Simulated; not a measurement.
What DFT gives for Rb4Sn2Au7

```
CELL_PARAMETERS angstrom
6.82365 0.00000 0.00000
-3.41182 5.90945 0.00000
-3.41182 1.96982 9.72896
ATOMIC_POSITIONS crystal
Sn 0.45070 0.54930 0.35210
Sn 0.54930 0.45070 0.64790
Rb 0.81220 0.18780 0.43660
Rb 0.18780 0.81220 0.56340
Au 0.00000 0.00000 0.00000
Au 0.78670 0.21330 0.76880
Au 0.78670 0.80460 0.76880
Au 0.19540 0.21330 0.76880
Au 0.21330 0.78670 0.23120
Au 0.80460 0.78670 0.23120
Au 0.21330 0.19540 0.23120
Rb 0.68480 0.31520 0.05440
Rb 0.31520 0.68480 0.94560
```

The numbers come from plane-wave PAW DFT: PBE, no spin polarisation, 420 eV, 6×6×6 Γ-centred k points, fermi-dirac occupations (width 0.1 eV). Nothing was relaxed.

Stress: The pressure is 2.0 GPa (compression positive), so with the atoms held at these fractions the cell would first expand.
Forces: The largest is on Sn1 (and as large on other atoms): 0.09 eV/Å, components (0.00, 0.00, 0.09). It makes 117° with the line to a nearest neighbour, Au9 at 2.61 Å.
Formation energy: -0.35 eV an atom against the elements' usual phases (free molecules for gases, crystals otherwise, with no correction for O₂ or N₂), so it is bound against them; other compounds may still compete. Relaxing would lower it.
Contacts: Sn–Au at 2.61 Å: least valence density 0.47 e/Å³ and ELF 0.41 there. Au–Au at 2.77 Å: least valence density 0.36 e/Å³ and ELF 0.26 there. Sn–Sn at 2.88 Å: least valence density 0.32 e/Å³ and ELF 0.60 there. These are pseudo-fields; inside the PAW spheres they differ from the all-electron ones.
Electronic structure: It is a metal, with about 3.2 states/eV a cell as the mean within 0.25 eV of the Fermi level, mostly Rb s (26 %), Sn p (21 %) and Au s (15 %).

Origin: a database entry at a rescaled volume.

Run time: the run behind this (13 atoms in its input) took 2.7 min (wall time) on one thread (processor not recorded). The program was a development build.
